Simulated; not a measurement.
SrCu2As2:

```
Sr As Cu
1.0
    -2.09277    2.09277    5.41093
     2.09277   -2.09277    5.41093
     2.09277    2.09277   -5.41093
Sr As Cu
1 2 2
Direct
  0.00000 0.00000 0.00000
  0.37027 0.37027 0.00000
  0.62973 0.62973 0.00000
  0.75000 0.25000 0.50000
  0.25000 0.75000 0.50000
```

The cell is a database's computed one.

```yaml
Program: an electronic-structure code
Task: relaxation of cell and atoms
Functional: BLYP
Dispersion: D4
Potentials_or_basis: built-in PAW
Cutoff: "420 eV (not typed: the program's choice for these potentials)"
k_mesh: 9 × 9 × 9
Occupations: fermi-dirac, width 0.05 eV
Spin: no spin polarisation
```

At the start: volume 18.96 Å³/atom.

Q: How do energy, volume and symmetry change on relaxing?

A: It ends after 6 steps and the volume is 19.11 Å³/atom (+0.8 %); space group I4/mmm (No. 139, to 0.05 Å).

Step by step:
| step | energy change (eV) | largest force (eV/Å) | volume (Å³) |
| --- | --- | --- | --- |
| 1 | 0.0000 | 0.2783 | 94.79 |
| 2 | -0.0103 | 0.0781 | 94.97 |
| 3 | -0.0123 | 0.0120 | 95.59 |
| 4 | -0.0124 | 0.0123 | 95.53 |
| 5 | -0.0125 | 0.0003 | 95.55 |
| 6 | -0.0127 | 0.0003 | 95.55 |

Final structure:
```
Sr As Cu
1.0
    -2.08282    2.08282    5.50611
     2.08282   -2.08282    5.50611
     2.08282    2.08282   -5.50611
Sr As Cu
1 2 2
Direct
  0.00000 0.00000 0.00000
  0.37276 0.37276 0.00000
  0.62724 0.62724 0.00000
  0.75000 0.25000 0.50000
  0.25000 0.75000 0.50000
```

Caveat: the plane-wave basis is chosen anew once the cell has moved, so the energies of steps on either side of that aren't comparable; pairwise dispersion overbinds metals, which lowers pressure and volume; the PAW data sets come from PBE, with cores solved anew for the run's functional, which leaves a small shift of forces and pressure.

Time and hardware: the BLYP+D4 cell relaxation behind this (5 atoms in its input) took 38 s of wall time on 2 threads of Intel Xeon Platinum 8488C (Sapphire Rapids), with a peak memory of 0.69 GiB. The command was `dft run input.yaml --threads 2 --pin off --max-ram 5632MiB --backend cpu --events-out ev --progress --plain --runs-dir out`. The host was shared, and the program was a development build.
